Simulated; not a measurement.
**A vibration from a frozen displacement in GaN**

These are results of an electronic-structure code, DFT PBE, scalar-relativistic, plane waves, PAW, not measurements. The runs took a 420 eV cutoff, a Γ-centred 10×10×10 mesh and Gaussian smearing (0.05 eV). No spin polarisation. Energies are free energies at this smearing, counted from the undisturbed cell; pressure is positive in compression.

The undisturbed cell (as given, not relaxed at this level; it stands at 5.0 GPa; this zinc-blende form isn't the usual structure):

```
CELL_PARAMETERS angstrom
0.00000 2.25350 2.25350
2.25350 0.00000 2.25350
2.25350 2.25350 0.00000
ATOMIC_POSITIONS crystal
Ga 0.00000 0.00000 0.00000
N 0.75000 0.75000 0.75000
```

Every N atom is moved by x along the Cartesian unit vector (0.707, 0.707, 0.000); the cell and all other atoms stay fixed. The cell's volume is 22.89 Å³; the moved atoms weigh 14.007 u together and the others 69.723 u. Some rows repeat others by symmetry and weren't run.

```
  x (Å)  ΔE (meV/cell) total force on the moved atoms along the move (eV/Å) pressure (GPa)
-0.3000         602.31                                                4.2982         14.6037
-0.2625         453.49                                                3.6464         12.2690
-0.2250         328.27                                                3.0393         10.2895
-0.1875         225.06                                                2.4713          8.6471
-0.1500         142.50                                                1.9365          7.3257
-0.1125          79.48                                                1.4285          6.3121
-0.0750          35.11                                                0.9409          5.5955
-0.0375           8.75                                                0.4670          5.1686
 0.0000           0.00                                                0.0000          5.0268
 0.0375           8.75                                               -0.4670          5.1686
 0.0750          35.11                                               -0.9409          5.5955
 0.1125          79.48                                               -1.4285          6.3121
 0.1500         142.50                                               -1.9365          7.3257
 0.1875         225.06                                               -2.4713          8.6471
 0.2250         328.27                                               -3.0393         10.2895
 0.2625         453.49                                               -3.6464         12.2690
 0.3000         602.31                                               -4.2982         14.6037
```

Q: What frequency belongs to this motion?

A: The force constant is k = −dF/dx = 12.453 eV/Å², from the parabola through x = -0.0375, 0 and 0.0375. In every cell the moved atoms swing against the rest, so the mass is μ = m₁m₂/(m₁ + m₂) = 11.664 u, and ν̃ = 521.5 cm⁻¹ × √(|k|/μ) = 539 cm⁻¹, at this cell's pressure of 5.0 GPa. To first order in x, and within 1 %, the force on every atom lies along the move and, within each of the two groups, in proportion to the atom's mass, so this is itself a mode at the zone centre of this cell, taken without macroscopic field (the transverse frequency in a polar insulator).

Q: How far does the harmonic law reach?

A: At x = -0.300 Å, kx²/2 = 560.37 meV against the computed 602.31 meV (+7.5 %): the well is still close to harmonic there.

Q: The pressure changes with x². What does that say about the frequency under compression?

A: With E = k(V)x²/2, k ∝ V^(−2γ) and x scaling with the cell as V^(1/3), P − P0 = −∂E/∂V = (2γ − 2/3) ΔE/V. At x = 0.0750 Å, V(P − P0) = 22.89 × 0.56870 / 160.2 eV = 81.24 meV and ΔE = 35.11 meV, so γ = 1/3 + V(P − P0)/(2ΔE) = 1.49. This is the Grüneisen parameter of the motion under uniform scaling of the cell: shrinking the cell evenly by 1 % in volume raises the frequency by about 1.49 %.

The 539 cm⁻¹ mode is the transverse optical vibration of zinc-blende GaN. Its high frequency comes from stiff, polar-covalent Ga–N bonds and a reduced mass set largely by the light nitrogen. Tetrahedral symmetry makes the mode threefold degenerate, so the harmonic frequency doesn't depend on the direction chosen.

Along this direction one bond shortens and another lengthens, while the other two keep their length to first order. The extra stiffness at large displacement probably arises because repulsion in the shortened bond outweighs the softening of the stretched one. The same steepening of the bond potential explains why the frequency rises under compression.

The exact evenness of the energy in x is no sign that cubic anharmonicity is weak: a twofold axis forces it here, whereas a displacement along a bond would expose the cubic term. The cell is close to the experimental lattice constant, so its computed pressure probably reflects mainly PBE's tendency to overestimate the equilibrium volume, rather than real compression of the crystal.

Time and hardware: 9 of the runs behind this (PBE single point; inputs of 2 atoms) took 1.1 to 7.5 s of wall time each (median 7.4 s), on one thread of Intel Xeon 6975P-C (Granite Rapids), where recorded. Some hosts were shared, so the times are rough. The program was a development build.
